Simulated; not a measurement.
**SrC2: a faulty run and its cure**

The input below was meant for crystalline SrC2, with PBE, plane waves and PAW.

```yaml
crystal:
  lattice:
    - [-2.05715, 2.05715, 3.383]
    - [2.05715, -2.05715, 3.383]
    - [2.05715, 2.05715, -3.383]
  atoms:
    - { symbol: Sr, position: [0.0, 0.0, 0.0] }
    - { symbol: C, position: [0.412, 0.412, 0.0] }
    - { symbol: C, position: [0.588, 0.588, 0.0], spin: 2.0 }
basis:
  ecutwfc: 420
kpoints:
  mp_grid: { grid: [10, 10, 10] }
hamiltonian:
  xc: pbe
scf:
  occupations: { method: gaussian, width: 0.02 }
output:
  forces: true
  stress: true
  eigenvalues: true
  populations: true
magnetization:
  spin_polarized: false
```

Output, shortened:

```text
Error: inconsistent input (magnetization.spin_polarized): false but per-atom `spin:`, `per_species`, `initial_magnetization`, `magnetic_field`, or `spin_locking` is set
```

Problem. What is the cause?
A. Lattice vectors converted from bohr twice
B. An SCF threshold too tight for the iterations allowed
C. Two atoms' positions swapped
D. A charge on a gapped cell under fixed occupations
E. Starting moments without spin polarisation

Solution. E. Moments need two spin channels. The cure is the moments removed, as this run is meant to be without spin (a magnetic crystal would need spin polarisation switched on instead).

Mended input, as a difference:

```diff
 crystal:
   atoms:
-    - { symbol: C, position: [0.588, 0.588, 0.0], spin: 2.0 }
+    - { symbol: C, position: [0.588, 0.588, 0.0] }
-magnetization:
-  spin_polarized: false
```

Result of the mended run: a pressure of 7.05 GPa, a largest force of 6.554 eV/Å, a gap on the mesh of 1.92 eV.